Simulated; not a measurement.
Write the native input for the program that does the following.

```yaml
Task: band structure
Functional: LDA
Potentials_or_basis: built-in PAW
Cutoff: "420 eV (not typed: the program's choice for these potentials)"
k_mesh: 8 × 8 × 5
Occupations: fermi-dirac, width 0.05 eV
Spin: collinear spin, ferromagnetic start
Starting_moments: "[0.0, 0.0, 3.0, 3.0] μB"
Path: "[[\"G\", \"M\", \"K\", \"G\", \"A\", \"L\", \"H\", \"A\"], [\"L\", \"M\"], [\"K\", \"H\"]]"
Points_for_each_segment_of_the_path: 14
```

The system is FeSb.

```xyz
4
Lattice="4.0600 0.0000 0.0000 -2.0300 3.5161 0.0000 0.0000 0.0000 5.1300" Properties=species:S:1:pos:R:3 pbc="T T T"
Sb    2.0300    1.1720    3.8475
Sb    0.0000    2.3440    1.2825
Fe    0.0000    0.0000    2.5650
Fe    0.0000    0.0000    0.0000
```

These files were run (other wordings do the same):

input.yaml

```yaml
crystal:
  lattice:
    - [4.06, 0.0, 0.0]
    - [-2.03, 3.5160631394, 0.0]
    - [0.0, 0.0, 5.13]
  atoms:
    - { symbol: Sb, position: [0.6666666667, 0.3333333333, 0.75] }
    - { symbol: Sb, position: [0.3333333333, 0.6666666667, 0.25] }
    - { symbol: Fe, position: [0.0, 0.0, 0.5], spin: 3.0 }
    - { symbol: Fe, position: [0.0, 0.0, 0.0], spin: 3.0 }
hamiltonian:
  xc: lda
  pseudopotentials: { kind: paw }
magnetization:
  spin_polarized: true
kpoints:
  mp_grid: { grid: [8, 8, 5] }
  band_path:
    path:
      - [[0.0, 0.0, 0.0], [0.5, 0.0, 0.0], [0.3333333333, 0.3333333333, 0.0], [0.0, 0.0, 0.0], [0.0, 0.0, 0.5], [0.5, 0.0, 0.5], [0.3333333333, 0.3333333333, 0.5], [0.0, 0.0, 0.5]]
      - [[0.5, 0.0, 0.5], [0.5, 0.0, 0.0]]
      - [[0.3333333333, 0.3333333333, 0.0], [0.3333333333, 0.3333333333, 0.5]]
    npoints: 14
scf:
  occupations: { method: fermi_dirac, width: 0.05 }
  n_extra_bands: 10
output:
  forces: true
  stress: true
  eigenvalues: true
  fatbands: true
```

Potentials or basis: built-in PAW.

Launch:

```bash
$ dft run input.yaml --threads 2 --pin off --max-ram 5632MiB --backend cpu --events-out ev --progress --plain --runs-dir out
```

Results of the run:

The pressure is -13.2 GPa and the band gap on the k mesh is none (metal or under the smearing width). The net moment is 2.69 μB per cell and the absolute moment is 3.18 μB per cell. The site moments are Sb -0.06; Fe +1.44 μB.

Caveat: spin-orbit coupling is left out, which moves the levels of the heavy elements; only a ferromagnetic start was run, and an antiferromagnetic order may lie lower in energy; the PAW data sets come from PBE, with cores solved anew for the run's functional, which leaves a small shift of forces and pressure.

It took 23 s on 2 threads of Intel(R) Xeon(R) Platinum 8259CL CPU @ 2.50GHz (Skylake/Cascade Lake) (shared host), peak memory 0.63 GiB.
